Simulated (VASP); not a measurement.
# Mo₃Si: X-ray absorption at a core edge

Mo₃Si, Pm-3n (no. 223), 64 atoms in the cell. LDA, X-ray absorption, supercell core hole; PAW potentials Si_GW, Mo_sv_GW (LDA set).

Element with the hole: Si; Shell: 2p; Electrons taken from the shell: 1; Excited electron: added to the valence; Approximation: final; Cell repeated: 2 × 2 × 2; k-point spacing (1/Å): 0.25.

## Input

INCAR:
```
ALGO     = Normal         # electronic algorithm
CH_AMPLIFICATION= 640.0        
CH_LSPEC = T            
CH_NEDOS = 2000         
CH_SIGMA = 0.3          
CLL      = 1            
CLN      = 2            
CLNT     = 1            
CLZ      = 1            
EDIFF    = 1E-5           # SCF threshold, eV
ENCUT    = 350            # plane-wave cutoff, eV
GGA      = CA             # functional
ICORELEVEL= 2            
ISMEAR   = 0              # smearing method
LASPH    = T              # aspherical terms in the spheres
LCHARG   = F              # write CHGCAR
LREAL    = Auto         
LWAVE    = F              # write WAVECAR
NBANDS   = 965            # bands
NELM     = 120            # most SCF steps
PREC     = Normal         # precision mode
SIGMA    = 0.1            # smearing width, eV
```

KPOINTS:
```
Automatic mesh
0
Gamma
  3 3 3
  0 0 0
```

POSCAR:
```
SiMo3
1.0
    9.7780000000      0.0000000000      0.0000000000
    0.0000000000      9.7780000000      0.0000000000
    0.0000000000      0.0000000000      9.7780000000
Si Si Mo
1 15 48
Direct
    0.2500000000      0.2500000000      0.2500000000
    0.2500000000      0.2500000000      0.7500000000
    0.2500000000      0.7500000000      0.2500000000
    0.2500000000      0.7500000000      0.7500000000
    0.7500000000      0.2500000000      0.2500000000
    0.7500000000      0.2500000000      0.7500000000
    0.7500000000      0.7500000000      0.2500000000
    0.7500000000      0.7500000000      0.7500000000
    0.0000000000      0.0000000000      0.0000000000
    0.0000000000      0.0000000000      0.5000000000
    0.0000000000      0.5000000000      0.0000000000
    0.0000000000      0.5000000000      0.5000000000
    0.5000000000      0.0000000000      0.0000000000
    0.5000000000      0.0000000000      0.5000000000
    0.5000000000      0.5000000000      0.0000000000
    0.5000000000      0.5000000000      0.5000000000
    0.0000000000      0.2500000000      0.1250000000
    0.0000000000      0.2500000000      0.6250000000
    0.0000000000      0.7500000000      0.1250000000
    0.0000000000      0.7500000000      0.6250000000
    0.5000000000      0.2500000000      0.1250000000
    0.5000000000      0.2500000000      0.6250000000
    0.5000000000      0.7500000000      0.1250000000
    0.5000000000      0.7500000000      0.6250000000
    0.0000000000      0.2500000000      0.3750000000
    0.0000000000      0.2500000000      0.8750000000
    0.0000000000      0.7500000000      0.3750000000
    0.0000000000      0.7500000000      0.8750000000
    0.5000000000      0.2500000000      0.3750000000
    0.5000000000      0.2500000000      0.8750000000
    0.5000000000      0.7500000000      0.3750000000
    0.5000000000      0.7500000000      0.8750000000
    0.2500000000      0.1250000000      0.0000000000
    0.2500000000      0.1250000000      0.5000000000
    0.2500000000      0.6250000000      0.0000000000
    0.2500000000      0.6250000000      0.5000000000
    0.7500000000      0.1250000000      0.0000000000
    0.7500000000      0.1250000000      0.5000000000
    0.7500000000      0.6250000000      0.0000000000
    0.7500000000      0.6250000000      0.5000000000
    0.3750000000      0.0000000000      0.2500000000
    0.3750000000      0.0000000000      0.7500000000
    0.3750000000      0.5000000000      0.2500000000
    0.3750000000      0.5000000000      0.7500000000
    0.8750000000      0.0000000000      0.2500000000
    0.8750000000      0.0000000000      0.7500000000
    0.8750000000      0.5000000000      0.2500000000
    0.8750000000      0.5000000000      0.7500000000
    0.2500000000      0.3750000000      0.0000000000
    0.2500000000      0.3750000000      0.5000000000
    0.2500000000      0.8750000000      0.0000000000
    0.2500000000      0.8750000000      0.5000000000
    0.7500000000      0.3750000000      0.0000000000
    0.7500000000      0.3750000000      0.5000000000
    0.7500000000      0.8750000000      0.0000000000
    0.7500000000      0.8750000000      0.5000000000
    0.1250000000      0.0000000000      0.2500000000
    0.1250000000      0.0000000000      0.7500000000
    0.1250000000      0.5000000000      0.2500000000
    0.1250000000      0.5000000000      0.7500000000
    0.6250000000      0.0000000000      0.2500000000
    0.6250000000      0.0000000000      0.7500000000
    0.6250000000      0.5000000000      0.2500000000
    0.6250000000      0.5000000000      0.7500000000
```

Commands:
```
cat potpaw_LDA.64/Si_GW/POTCAR potpaw_LDA.64/Si_GW/POTCAR potpaw_LDA.64/Mo_sv_GW/POTCAR > POTCAR
mpirun -np 4 vasp_std > vasp.out
```

## Result

- Onset on the program's own scale (eV): 109.2
- Main peak above the onset (eV): 9.0

Peaks of the broadened spectrum:

| Above the onset (eV) | Height relative to the largest peak |
|---|---|
| 1.3 | 0.39 |
| 9.0 | 1.00 |
| 12.6 | 0.59 |
| 17.3 | 0.86 |
| 19.6 | 0.91 |

Spectrum, largest value 1:

| Energy from the onset (eV) | Intensity |
|---|---|
| -3 | 0.00 |
| -2 | 0.00 |
| -1 | 0.05 |
| 0 | 0.19 |
| 1 | 0.38 |
| 2 | 0.31 |
| 3 | 0.20 |
| 4 | 0.16 |
| 5 | 0.20 |
| 6 | 0.34 |
| 7 | 0.62 |
| 8 | 0.83 |
| 9 | 1.00 |
| 10 | 0.71 |
| 11 | 0.42 |
| 12 | 0.53 |
| 13 | 0.57 |
| 14 | 0.46 |
| 15 | 0.56 |
| 16 | 0.71 |
| 17 | 0.85 |
| 18 | 0.83 |
| 19 | 0.88 |
| 20 | 0.90 |

The onset is where the spectrum, broadened by 0.6 eV, first reaches half the height of its first peak; its absolute energy rests on the level of a frozen core, so only differences between like runs count.

Limits: Spectra are compared up to 20 eV above the onset. Runs with few bands end below that, which makes up most of their deviation; for a shorter range fewer bands do.

VASP 6.6.1 took 1110 s on 4 cores (Intel Xeon 6975P-C (Granite Rapids)), a shared host.
